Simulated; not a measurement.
# Phonons of TaP

Level of theory: DFT, PBEsol, scalar-relativistic, no spin polarisation; plane waves to 420 eV with PAW datasets, Gaussian smearing of 0.15 eV; PAW files: the program's generated set soft_2.

```
P Ta
1.0
    -1.65470    1.65470    5.63886
     1.65470   -1.65470    5.63886
     1.65470    1.65470   -5.63886
P Ta
2 2
Cartesian
  0.0000 1.6547 4.6986
  0.0000 0.0000 1.8792
  1.6547 0.0000 5.6318
  0.0000 0.0000 8.4513
```

The chain of runs began from a structure of the Materials Project database, expanded in volume; all values here are this work's own. Such entries can be computed or ordered models and not known phases.

Force constants come from finite displacements in a 2×2×2 supercell (the unit cell's 14×14×14 k-mesh, folded to it); the long-range dipole term is not included. Points in reciprocal vectors of this cell: Γ = (0.000, 0.000, 0.000), X = (0.000, 0.000, 0.500), P = (0.250, 0.250, 0.250), N = (0.000, 0.500, 0.000), M = (0.500, 0.500, -0.500), S = (0.272, 0.728, -0.272), S0 = (-0.272, 0.272, 0.272), R = (-0.043, 0.043, 0.500), G = (0.500, 0.500, -0.043).

Frequencies at the named points (cm⁻¹, imaginary ones negative):
```
point                                         ω (cm⁻¹)
    Γ        0 0 0 144 144 189 334 334 372 378 378 410
    X  131 131 147 147 170 170 359 359 380 380 420 420
    P  131 131 148 148 169 169 359 359 380 380 420 420
    N  127 143 154 163 174 181 313 343 371 384 391 437
    M    75 75 123 123 137 137 337 337 383 383 387 387
    S  125 133 163 164 172 181 314 345 374 380 391 436
   S0  125 133 163 164 172 181 314 345 374 380 391 436
    R  132 132 149 149 169 169 359 359 379 379 420 420
    G  132 132 149 149 169 169 359 359 379 379 420 420
```

Is the structure dynamically stable along this path, and where does the spectrum end?

Yes: no branch is imaginary beyond numerical noise. The highest frequency is 437 cm⁻¹, at N. Points that don't fit the supercell are interpolated.

What does the harmonic approximation give for the vibrational free energy, entropy and heat capacity?

Zero-point energy 48.3 meV/atom.
| T (K) | F_vib (meV/atom) | S (J/K per mole of atoms) | C_V (J/K per mole of atoms) |
| --- | --- | --- | --- |
| 100 | 46.3 | 6.1 | 10.5 |
| 200 | 34.6 | 16.2 | 18.4 |
| 300 | 13.3 | 24.4 | 21.6 |
| 400 | -15.4 | 30.8 | 22.9 |
| 500 | -50.1 | 36.0 | 23.6 |
| 600 | -89.7 | 40.3 | 24.0 |
| 700 | -133.5 | 44.0 | 24.2 |
| 800 | -180.8 | 47.3 | 24.4 |
| 900 | -231.4 | 50.2 | 24.5 |
| 1000 | -284.7 | 52.8 | 24.6 |

The highest mode, 437 cm⁻¹, is worth 630 K. At 300 K the heat capacity has reached 86 % of the classical limit 3R = 24.9 J/K per mole of atoms, since the stiffer modes are still partly frozen out.

The crystal is a metal or nearly so; low and unstable modes depend on mesh and smearing.

Run time: 8.7 min on 4 threads of AMD EPYC 9R45 96-Core Processor (Zen 5), with other jobs on the host, peak memory 6.4 GiB.

These numbers lack spin–orbit coupling.
